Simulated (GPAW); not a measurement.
Fe:

```xyz
1
Lattice="0.0000 1.9417 1.9651 1.4984 0.0000 1.9651 1.4984 1.9417 0.0000" Properties=species:S:1:pos:R:3 pbc="T T T"
Fe    0.0000    0.0000    0.0000
```

Base run:

- Program: GPAW 26.7.0
- Functional: PBEsol
- Potentials or basis: PAW data sets generated in the run's folder for this functional
- Cutoff: 600 eV
- Basis: pw
- k mesh: 11 × 11 × 11
- Occupations: fermi-dirac, width 0.05 eV
- Spin: collinear spin, ferromagnetic start
- Starting moments: [3.0] μB
- Hubbard terms: Fe d U = 4 eV

Its results: pressure 21.7 GPa; net moment 2.95 μB per cell; site moments Fe +3.10 μB.

Problem. The run is repeated on the same cell with these changes: hubbard terms from Fe d U = 4 eV to Fe d U = 6 eV. What comes out?

Solution. Pressure 34.6 GPa; net moment 3.06 μB per cell; site moments Fe +3.23 μB.

Caveats: the U is typed as a test and isn't derived for this compound; the pressure on the cell as given is tens of GPa (some runs).

Not every run made on this cell is shown here.

Time and hardware: of two timed runs behind this (PBEsol+U band structure), the shorter took 53 s of wall time and the longer 78 s, on one thread of Arm Neoverse V2. The hosts were shared with other jobs, which can slow a run.
